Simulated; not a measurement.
# Structures of CsI: which is lowest?

Plane-wave DFT with scalar-relativistic PAW potentials, cutoff 500 eV, Γ-centred meshes chosen by cell and gap, Gaussian smearing with energies taken to zero width. Every cell was relaxed (cell and atoms) in a run of its own, within the symmetry of its start. Functional: r2SCAN.

Relaxed structures (starts from databases or built by putting these elements on another compound's sites):
A. Pm-3m, 2 atoms in the computed cell, a = 4.609 Å; sites (symmetry × multiplicity) Cs m-3m × 1, I m-3m × 1; start: database
B. Fm-3m, 2 atoms in the computed cell, a = 7.784 Å; sites (symmetry × multiplicity) Cs m-3m × 4, I m-3m × 4; start: built

Rank them by energy. Could pressure change the order?

| structure | group | E − E(lowest) (meV/atom) | V (Å³/atom) | gap on mesh (eV) |
| --- | --- | --- | --- | --- |
| A | Pm-3m | 0.0 | 48.95 | 4.51 |
| B | Fm-3m | 4.8 | 58.95 | 4.48 |

A is lowest, 5 meV/atom under B. The lowest is also the densest of these, so pressure wouldn't bring one of the others in at first order. Other structures may lie lower than all of these, and vibrations aren't counted.

Spin-orbit coupling is left out, which matters for the bands of heavy elements.

Of two timed runs behind this (r2SCAN cell relaxation; inputs of 2 atoms), the shorter needed 6.2 s of wall time and the longer 37 s, on one thread of Intel Xeon at 2.5 GHz (Skylake/Cascade Lake), where recorded. Some hosts were shared, and the program was a development build.
